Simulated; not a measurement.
## La on a Ni site + Ni on a La site in La2NiO4, calculated

Level of theory: PBE, collinear spin, scalar-relativistic; plane waves to 420 eV (PAW set soft_2), k-mesh 5×5×5.

The relaxed host crystal (no gap at this level of theory):

```
CELL_PARAMETERS angstrom
-1.91898 1.91898 6.42194
1.91898 -1.91898 6.42194
1.91898 1.91898 -6.42194
ATOMIC_POSITIONS crystal
La 0.36307 0.36307 0.00000
La 0.63693 0.63693 0.00000
Ni 0.00000 0.00000 0.00000
O 0.50000 0.00000 0.50000
O 0.00000 0.50000 0.50000
O 0.18073 0.18073 0.00000
O 0.81927 0.81927 0.00000
```

Supercell of 21 atoms, rows of the matrix [[-1,-1,-2],[0,0,-1],[1,-2,-1]] times the cell vectors; La on a Ni site at (0.000, 0.000, 0.000); Ni on a La site at (0.363, 0.363, 0.000) in fractions of the cell above. Atoms are relaxed at the host's cell, from a start shaken by 0.03 Å near the defect.

The largest move of an atom from its ideal place is 1.7 Å, so the cell rearranged and didn't merely relax: around the ideal place of the first change lie La 1.09 Å, O 1.88 Å, O 1.93 Å, O 2.00 Å, O 2.15 Å, against O 1.92 Å, O 1.92 Å, O 1.92 Å, O 1.92 Å in the perfect crystal.

```json
{"charge": "0", "moment of the cell (μB)": "4.00", "gap of the cell on the mesh (eV)": "0.21"}
```

At charge 0 the unpaired electrons sit on atoms with moments (μB): 3 Ni of 0.91 to 1.15.

No formation energy is given, since most atoms moved, by that rearrangement or by a distortion of the host itself.

Caveats: most atoms moved far, the host may distort by itself; small supercell, so energies and levels can be off by tenths of an eV; one random start near the defect, so other minima are possible.

Wall times, where recorded: PBE single point (21 atoms), 31 s; PBE cell relaxation (7 atoms), 77 s; PBE relaxation (21 atoms), 29 min. They ran on 8 threads of Intel Xeon 6975P-C (Granite Rapids). Launch command: `dft run input.yaml --threads 8 --pin off --max-ram 14336MiB --backend cpu --events-out ev --progress --plain --runs-dir out`. Each time covers all that its run computed. The machines were shared, and the program was a development build.
